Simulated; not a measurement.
# AgPt3 under changes of volume

One of the cells (14.830 Å³/atom); the others are scaled copies at fixed shape and fractional positions:

```xyz
4
Lattice="3.9000 0.0000 0.0000 0.0000 3.9000 0.0000 0.0000 0.0000 3.9000" Properties=species:S:1:pos:R:3 pbc="T T T"
Pt    1.9500    1.9500    0.0000
Pt    1.9500    0.0000    1.9500
Pt    0.0000    1.9500    1.9500
Ag    0.0000    0.0000    0.0000
```

| Quantity | Value |
| --- | --- |
| Program | unnamed code |
| Functional | LDA |
| Potentials or basis | built-in PAW |
| Cutoff | 420 eV (not typed: the program's choice for these potentials) |
| k mesh | 7 × 7 × 7 |
| Occupations | fermi-dirac, width 0.05 eV |
| Spin | no spin polarisation |

| volume (Å³/atom) | energy over the lowest point (meV/atom) | pressure (GPa) |
| --- | --- | --- |
| 13.940 | 63.71 | 22.1 |
| 14.237 | 29.95 | 14.6 |
| 14.533 | 9.23 | 8.0 |
| 14.830 | 0.00 | 2.2 |
| 15.126 | 0.90 | -2.9 |
| 15.423 | ? | ? |
| 15.720 | 28.38 | -11.4 |

Q: What does the run at 15.423 Å³/atom give?

A: Energy over the lowest point 10.72 meV/atom; pressure -7.4 GPa.

Worked out: A Birch-Murnaghan fit of order 3 (a polynomial in V^(-2/3)) to the other rows has its minimum at 14.95 Å³/atom with B0 = V·E''(V) = 262 GPa and B' = 5.4. It gives 10.70 meV/atom at 15.423 Å³/atom, against the run's 10.72, and -dE/dV = -7.5 GPa, against -7.4.

Energies are extrapolated to zero smearing.

Caveats: the PAW data sets come from PBE, with cores solved anew for the run's functional, which leaves a small shift of forces and pressure.

Timing: 7 timed runs behind this (LDA single point; inputs of 4 atoms) needed 1.5 to 2.4 s of wall time each (median 1.6 s), on 2 threads of Arm Neoverse V1. Launch command: `dft run input.yaml --threads 2 --pin off --max-ram 5632MiB --backend cpu --events-out ev --progress --plain --runs-dir out`. The hosts were shared with other jobs. The program was a development build.
